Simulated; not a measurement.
# MgTe: the effect of functional

Crystal: MgTe.

```
CELL_PARAMETERS angstrom
0.00000 2.97240 2.97240
2.97240 0.00000 2.97240
2.97240 2.97240 0.00000
ATOMIC_POSITIONS crystal
Te 0.50000 0.50000 0.50000
Mg 0.00000 0.00000 0.00000
```

The cell comes from a database or a generator and needn't be the stable form of this composition.

Alike in all runs:

```yaml
Program: an electronic-structure code
Task: single point
Potentials_or_basis: all-electron PAW datasets made for the crystal
k_mesh: 4 × 4 × 4
Occupations: fermi-dirac, width 0.05 eV
Spin: no spin polarisation
```

```csv
functional,cutoff,gap on the mesh (eV),pressure (GPa)
PBE,240 eV (chosen from the basis error),0.42,1.2
HSE06,270 eV (chosen from the basis error),?,?
PBE0,270 eV (chosen from the basis error),1.74,0.1
```

What does the run with functional HSE06 give?

gap on the mesh 1.07 eV; pressure 0.1 GPa.

Caveats: all runs use coarse meshes; spin-orbit coupling is left out, which moves the levels of the heavy elements.

A k mesh can miss the band edges.

Wall-clock times with 2 atoms in the input: PBE single point, 2 s; HSE06 single point, 19 s; PBE0 single point, 21 s. They ran on one thread of Intel Xeon 6975P-C (Granite Rapids). Each time covers all that its run computed. The hosts were shared with other jobs. The program was a development build.
